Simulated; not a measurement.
Input and command of a calculation (plane waves; scalar-relativistic PAW potentials unless the input names others):

```yaml
crystal:
  lattice:
    - [3.5668, 0.0, 0.0]
    - [0.0, -3.5668, 0.0]
    - [0.0, 0.0, -3.5668]
  atoms:
    - { symbol: C, position: [0.5, 0.0, -0.0252327016] }
    - { symbol: C, position: [0.0, 0.5, 0.0] }
    - { symbol: C, position: [0.0, 0.0, 0.5] }
    - { symbol: C, position: [0.5, 0.5, 0.5] }
    - { symbol: C, position: [0.75, 0.75, 0.75] }
    - { symbol: C, position: [0.25, 0.25, 0.75] }
    - { symbol: C, position: [0.25, 0.75, 0.25] }
    - { symbol: C, position: [0.75, 0.25, 0.25] }
basis:
  ecutwfc: 420
kpoints:
  mp_grid: { grid: [6, 6, 6] }
hamiltonian:
  xc: pbe
scf:
  occupations: { method: gaussian, width: 0.05 }
  mixing: { algorithm: broyden, beta: 1.0, ndim: 1, preconditioner: none }
  max_iter: 75
output:
  forces: true
  eigenvalues: true
  stress: true
```

```bash
dft run input.yaml --threads 2 --pin off --max-ram 5120MiB --backend cpu --events-out ev --progress --plain --runs-dir out
```

Abridged log:
```
Basis set: ecut = 420 eV, 895 PW (Γ), exchange–correlation on 48×48×48 points (8 copies of the dense FFT grid, shifted against one another)
Bands: 24, of which v1, the nominal top of the filled ones, is band 16 counted from 1 (15 counted from 0)
Symmetry: 4 space group operations
k-points: 52 of 216 (time reversal used)
SCF iter   1: F=—  HF=-2006.283116 eV  |F-HF|=—  |Δ(HF+E_count)|=         —  Δρ=2.03e-3  dr2=6.21e-4  ethr=1.77e-3  ⟨swp⟩=5.5  Hψ=6056  notcnv=0  defer=4
SCF iter   2: F=—  HF=-2006.283604 eV  |F-HF|=—  |Δ(HF+E_count)|=   4.88e-4  Δρ=6.69e-4  dr2=2.48e-4  ethr=1.94e-6  ⟨swp⟩=2.1  Hψ=2499  notcnv=0  defer=23  κ⁻¹=1.0e0(r=1)
SCF iter   3: F=—  HF=-2006.283554 eV  |F-HF|=—  |Δ(HF+E_count)|=   4.98e-5  Δρ=4.16e-4  dr2=1.04e-4  ethr=7.75e-7  ⟨swp⟩=2.0  Hψ=1900  notcnv=0  defer=7  κ⁻¹=1.0e0(r=1)
automatic band count: iteration 3 solves 23 bands in place of 24: the levels show a gap, and the empty bands left out lie too high to hold charge; the band table lists the bands solved (type scf.n_extra_bands for more)
SCF iter   4: F=—  HF=-2006.283523 eV  |F-HF|=—  |Δ(HF+E_count)|=   3.11e-5  Δρ=6.88e-5  dr2=2.23e-6  ethr=3.26e-7  ⟨swp⟩=2.0  Hψ=1817  notcnv=0  defer=7  κ⁻¹=1.0e0(r=1)
SCF iter   5: F=—  HF=-2006.283523 eV  |F-HF|=—  |Δ(HF+E_count)|=   4.58e-7  Δρ=4.96e-5  dr2=1.14e-6  ethr=6.97e-9  ⟨swp⟩=2.0  Hψ=1913  notcnv=0  defer=7  κ⁻¹=1.0e0(r=1)
SCF iter   6: F=—  HF=-2006.283523 eV  |F-HF|=—  |Δ(HF+E_count)|=   5.44e-8  Δρ=4.26e-5  dr2=9.67e-7  ethr=3.57e-9  ⟨swp⟩=2.0  Hψ=1924  notcnv=0  defer=7  κ⁻¹=1.0e0(r=1)
SCF iter   7: F=—  HF=-2006.283523 eV  |F-HF|=—  |Δ(HF+E_count)|=   1.84e-7  Δρ=2.48e-5  dr2=4.00e-7  ethr=3.02e-9  ⟨swp⟩=2.0  Hψ=1884  notcnv=0  defer=7  κ⁻¹=1.0e0(r=1)
SCF iter   8: F=—  HF=-2006.283523 eV  |F-HF|=—  |Δ(HF+E_count)|=   2.52e-8  Δρ=2.94e-5  dr2=4.91e-7  ethr=1.25e-9  ⟨swp⟩=2.0  Hψ=1912  notcnv=0  defer=7  κ⁻¹=1.0e0(r=1)
SCF iter   9: F=—  HF=-2006.283522 eV  |F-HF|=—  |Δ(HF+E_count)|=   9.37e-8  Δρ=1.79e-5  dr2=1.84e-7  ethr=1.25e-9  ⟨swp⟩=2.0  Hψ=1908  notcnv=0  defer=7  κ⁻¹=1.0e0(r=1)
SCF iter  10: F=—  HF=-2006.283522 eV  |F-HF|=—  |Δ(HF+E_count)|=   1.84e-8  Δρ=1.90e-5  dr2=2.42e-7  ethr=3.13e-10  ⟨swp⟩=8.4  Hψ=4933  notcnv=0  κ⁻¹=1.0e0(r=1)
SCF iter  11: F=—  HF=-2006.283522 eV  |F-HF|=—  |Δ(HF+E_count)|=   4.48e-8  Δρ=1.34e-5  dr2=1.07e-7  ethr=5.74e-10  ⟨swp⟩=2.0  Hψ=1866  notcnv=0  κ⁻¹=1.0e0(r=1)
SCF iter  12: F=—  HF=-2006.283522 eV  |F-HF|=—  |Δ(HF+E_count)|=   4.97e-9  Δρ=1.42e-5  dr2=1.19e-7  ethr=3.13e-10  ⟨swp⟩=5.0  Hψ=3854  notcnv=0  κ⁻¹=1.0e0(r=1)
SCF iter  13: F=-2006.283522 eV  HF=-2006.283522 eV  |F-HF|=4.79e-8  |Δ(HF+E_count)|=   2.05e-8  Δρ=9.05e-6  dr2=5.51e-8  ethr=3.13e-10  ⟨swp⟩=2.8  Hψ=4164  notcnv=0
SCF 1 converged in 13 iterations: F = -2006.283522 eV  dr2 = 5.51e-8
SCF converged after 13 iterations
Stability not checked: this state was not tested for a lower state beside it, because the mixer in use, unlike msr1, does not test its closes by its own steps (another_mixer; see scf.mixing.algorithm and scf.lower_state_search)
Free energy (F): -2006.283522 eV
Harris-Foulkes:  -2006.283522 eV  (|F-HF|=4.79e-8)
Internal energy: -2006.283522 eV  (E = F + TS)
E sigma→0 (E₀):  -2006.283522 eV
Fermi energy:    15.546771 eV
--- Forces (eV/Å), atoms counted from 1 ---
  atom   1  C      0.00000000     0.00000000    -3.95656954
  atom   2  C      0.00000000     0.00000000    -0.52378366
  atom   3  C      0.00000000     0.00000000     0.58768758
  atom   4  C      0.00000000     0.00000000     0.58768758
  atom   5  C      0.33770202     0.33770202     0.90046390
  atom   6  C     -0.33770202    -0.33770202     0.90046390
  atom   7  C      0.18340962    -0.18340962     0.75203507
  atom   8  C     -0.18340962     0.18340962     0.75203507
--- Stress (GPa, compression-positive) ---
        2.863073       0.989468       0.000000
        0.989468       2.863073       0.000000
        0.000000       0.000000       2.078254
  P = ⅓ Tr σ = 2.6015 GPa (26.015 kbar)
```

One setting here is unusual or wrong in general: mixing far too strong (scf.mixing: not typed → {"algorithm": "broyden", "beta": 1.0, "ndim": 1, "preconditioner": "none"}). For this cell it did little harm to the result: the run converged in 13 SCF iterations (reference: 6) with an energy at zero smearing within 0.01 meV/atom of the reference's, pressure 2.60 GPa, largest force 3.957 eV/Å, gap on the mesh 3.77 eV. A reference run from the same start on usual settings converged with pressure 2.60 GPa, largest force 3.957 eV/Å, gap on the mesh 3.77 eV.

Time: 2 s on 2 threads of Intel(R) Xeon(R) 6975P-C (Granite Rapids), on a shared host, peak memory 0.36 GiB.